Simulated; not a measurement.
**SbAs: relaxation of cell and atoms with revPBE+D3(BJ)**

The system is SbAs.

```
Sb As
1.0
     2.03271    1.17359    3.71659
    -2.03271    1.17359    3.71659
     0.00000   -2.34718    3.71659
Sb As
1 1
Cartesian
  0.0000 0.0000 8.5954
  0.0000 0.0000 2.5544
```

The cell is a database's computed one.

```yaml
Program: an electronic-structure code
Task: relaxation of cell and atoms
Functional: revPBE
Dispersion: D3(BJ)
Potentials_or_basis: built-in PAW
Cutoff: "420 eV (not typed: the program's choice for these potentials)"
k_mesh: 8 × 8 × 8
Occupations: fermi-dirac, width 0.05 eV
Spin: no spin polarisation
```

```yaml
Relaxed_volume: 24.18 Å³/atom
Relaxed_cell: a = 4.150 Å, b = 4.150 Å, c = 4.150 Å, α = 58.13°, β = 58.13°, γ = 58.13°
Space_group_after_relaxing_to_0.05_Å: R3m (No. 160)
Energy_gained_by_relaxing: 35.6 meV/atom
Ionic_steps: 7
Pressure_after_relaxing: 0.0 GPa
```

Forces in eV/Å, atoms in the order of the input:
```
Sb   0.000  0.000  0.002
As   0.000  0.000 -0.002
```

Step by step:
```csv
step,energy change (eV),largest force (eV/Å),volume (Å³)
1,0.0000,0.1855,53.20
2,-0.0545,0.0785,47.33
3,-0.0695,0.0076,48.49
4,-0.0721,0.0095,48.34
5,-0.0721,0.0009,48.37
6,-0.0722,0.0020,48.36
7,-0.0713,0.0020,48.36
```

Final structure:
```
Sb As
1.0
     2.01585    1.16385    3.43535
    -2.01585    1.16385    3.43535
     0.00000   -2.32770    3.43535
Sb As
1 1
Direct
  0.76435 0.76435 0.76435
  0.23565 0.23565 0.23565
```

Run time: 37 s on 2 threads of Intel(R) Xeon(R) Processor @ 2.50GHz (Skylake/Cascade Lake), with other jobs on the host, peak memory 0.44 GiB.

Caveat: the plane-wave basis is chosen anew once the cell has moved, so the energies of steps on either side of that aren't comparable; the PAW data sets come from PBE, with cores solved anew for the run's functional, which leaves a small shift of forces and pressure. Spin-orbit coupling is left out, which matters for the levels of Sb.
